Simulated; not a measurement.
Method: PBE, scalar-relativistic; no spin polarisation; PAW, 420 eV, 6×6×4 k-mesh, Gaussian smearing of 0.05 eV. The datasets are the program's generated set soft_2.

The calculation on XRu3Si2, where X is one element, gave:

```
Space group                                           : P6_3/mcm (No. 193)
Conventional cell                                     : a = 5.653 Å, b = 5.653 Å, c = 7.272 Å, α = 90.00°, β = 90.00°, γ = 120.00°
Volume                                                : 16.77 Å³/atom
Band gap                                              : zero (metallic)
Density of states at the Fermi level                  : 0.86 states/(eV·atom)
f electrons (orthogonalised atomic orbitals)          : X 0.25
Formation energy from the elements (0 K, uncorrected) : -0.63 eV/atom
Bulk modulus (Birch–Murnaghan)                        : 164 GPa
```

Sites: X on 2b, Si on 4d, Ru on 6g.

Task: Which element is X?
A. Ba
B. La
C. Ce
D. Cs

Result: B. X is La, so the compound is LaRu3Si2.

The chain of runs began from a cell as deposited in COD, expanded in volume. The relaxation changed the space group from P63/m to P6_3/mcm (read at 0.02 Å), so the results may not describe the measured structure.

These numbers lack spin–orbit coupling.

Wall-clock times with 12 atoms in the input, where recorded: PBE fixed-volume relaxation (7 runs), 29 s to 1.7 min each; PBE single point, 56 s. They ran on 4 threads of AMD EPYC 7R43 (Zen 3). Each time covers all that its run computed. The hosts were shared, so the times are rough. The program was a development build.
